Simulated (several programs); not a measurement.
# Many methods on one cell: Cd₄TeSe₃ (Pmm2)

An 8-atom cell of Cd₄TeSe₃ (Pmm2) from a materials database, relaxed with r2SCAN in the unnamed code, was computed with several methods. Space group Pmm2 (No. 25), orthorhombic; a = 4.417 Å, b = 8.833 Å, c = 6.222 Å in the conventional setting, 30.35 Å³ an atom. Around Cd lie 3 Se at 2.65–2.67 Å and 1 Te at 2.82 Å; around Cd lie 4 Se at 2.67 Å; around Cd lie 2 Se at 2.67 Å and 2 Te at 2.81 Å; around Te lie 4 Cd at 2.81–2.82 Å; around Se lie 4 Cd at 2.67 Å; around Se lie 4 Cd at 2.65–2.67 Å. The values are computed, spin-unpolarised, and not measurements.

```
Cd Te Se
1.0
     4.41716    0.00000    0.00000
     0.00000    8.83302    0.00000
     0.00000    0.00000    6.22220
Cd Te Se
4 1 3
Direct
  0.00000 0.23834 0.00903
  0.50000 0.00000 0.50895
  0.00000 0.76166 0.00903
  0.50000 0.50000 0.47243
  0.00000 0.50000 0.75062
  0.50000 0.24177 0.25027
  0.00000 0.00000 0.74940
  0.50000 0.75823 0.25027
```

Gaps and times are for a single point on this cell; volume and bulk modulus come from each method's own relaxation or energy curve at fixed shape, which is too stiff where a cell has free coordinates or axes. Times are rough, from shared hosts (Arm Neoverse V1; Intel Xeon 6975P-C), and each method has its own mesh and cell size. A dagger marks a closed or tiny gap in a crystal that DFT finds insulating: a failure of the method or a wrong SCF state. A double dagger marks a value from a curve with shape and coordinates held. A star marks a curve whose lowest point is an end point. PM6 (MOPAC), PM7 (MOPAC), GFN1-xTB (tblite), GFN2-xTB (tblite) treat a cluster of cells at its zone centre, which samples few k points: where these miss a band edge, the gap comes out too large for that reason alone. Gaps from k meshes are read at a limited set of points (mesh, symmetry points, PBE's band edges), so each method's own least gap may be somewhat smaller. Force fields have no electrons; where one was fitted to this phase, its volume and modulus reflect the fit. xTB and the PM methods were fitted mostly to molecules, and can miss a solid's gap by electronvolts. Minimal bases can be far off for gaps. Times of the plane-wave rungs are withheld (a dash), since they come from other jobs, hosts and meshes; the meshes of hybrids and Hartree-Fock don't converge their gaps to the digits shown. GLLB-SC's gap includes the derivative discontinuity. d marks a direct gap, i an indirect one (no mark: not told apart), a dash a value that wasn't computed or didn't pass its checks.

```tsv
method	kind	gap (eV)	own volume (Å³/atom)	bulk modulus (GPa)	atoms computed	processor time
CdTeZnSeHgS0.sw (LAMMPS)	force field	–	29.16	50‡	8	–
CdTeSe.bop.table (LAMMPS)	force field	–	29.04	47‡	8	–
PM7 (MOPAC)	semi-empirical	4.50	31.48‡	110‡	cluster	–
GFN1-xTB (tblite)	tight binding	0.01†	32.74‡	37‡	cluster	–
PM6 (MOPAC)	semi-empirical	2.87	–	–	cluster	–
GFN2-xTB (tblite)	tight binding	2.18	33.40*‡	–	cluster	–
light PBE (260 eV, its own mesh)	light plane-wave	0.34 d	–	–	8	12 s
PBE/SZV (CP2K)	small basis	0.63 d	32.93‡	42‡	8	–
PBE/DZVP (CP2K)	small basis	0.39 d	31.74‡	42‡	8	–
PBE	semilocal	0.38 d	31.26	42‡	8	–
GLLB-SC (GPAW)	model potential	1.06	–	–	8	–
r2SCAN	semilocal	0.85 d	30.35	48‡	8	–
PBE+SOC	semilocal	0.26 d	–	–	8	–
PBE0	hybrid	1.88 d	–	–	8	–
HSE06	hybrid	1.26 d	–	–	8	–
```

Against HSE06 (1.26 eV) and with closed or daggered gaps left aside, the nearest gap at the points sampled is that of GLLB-SC (GPAW) (-0.20 eV) and the farthest that of PM7 (MOPAC) (+3.25 eV). HSE06 is only a yardstick of convenience, and nearness to it can be luck.

Volumes against r2SCAN's: CdTeZnSeHgS0.sw (LAMMPS) -3.9 %, CdTeSe.bop.table (LAMMPS) -4.3 %, PBE +3.0 %.

Only the rows marked +SOC include spin-orbit coupling.
